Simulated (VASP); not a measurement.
# NaCl: how does this run end? (molecular dynamics at constant energy)

NaCl, Fm-3m (no. 225), 8 atoms in the cell. PBE, molecular dynamics; PAW potentials Cl, Na_pv (PBE set).

INCAR:
```
ALGO     = Normal         # electronic algorithm
ANDERSEN_PROB= 0.0          
EDIFF    = 1E-5           # SCF threshold, eV
ENCUT    = 260            # plane-wave cutoff, eV
GGA      = PE             # functional
IBRION   = 0              # ionic algorithm
ISIF     = 2              # what is computed and relaxed
ISMEAR   = 0              # smearing method
ISYM     = 0            
KPAR     = 4            
LASPH    = True           # aspherical terms in the spheres
LCHARG   = False          # write CHGCAR
LREAL    = False          # projectors in reciprocal space
LWAVE    = False          # write WAVECAR
MDALGO   = 1            
NELM     = 60             # most SCF steps
NELMIN   = 4            
NSW      = 40             # ionic steps
PREC     = Accurate       # precision mode
RANDOM_SEED= 779118 0 0   
SIGMA    = 0.05           # smearing width, eV
TEBEG    = 2000          
```

KPOINTS:
```
Automatic mesh
0
Monkhorst-Pack
  2 2 2
  0 0 0
```

POSCAR:
```
NaCl
1.0
    5.5881264354      0.0000000000      0.0000000000
    0.0000000000      5.5881264354      0.0000000000
    0.0000000000      0.0000000000      5.5881264354
Cl Na
4 4
Direct
    0.5000000000      0.0000000000      0.0000000000
    0.5000000000      0.5000000000      0.5000000000
    0.0000000000      0.0000000000      0.5000000000
    0.0000000000      0.5000000000      0.0000000000
    0.0000000000      0.0000000000      0.0000000000
    0.0000000000      0.5000000000      0.5000000000
    0.5000000000      0.0000000000      0.5000000000
    0.5000000000      0.5000000000      0.0000000000
```

Commands:
```
cat potpaw_PBE.64/Cl/POTCAR potpaw_PBE.64/Na_pv/POTCAR > POTCAR
mpirun -np 4 vasp_std > vasp.out
```

## Answer

VASP stops with «Fatal error! IBRION=0, but no entry for POTIM on file INCAR. MUST be specified!».

Cause: no time step given. POTIM is the time step of molecular dynamics, and has no default there.

Changes that mend it:
```
+ POTIM = 1.5
```
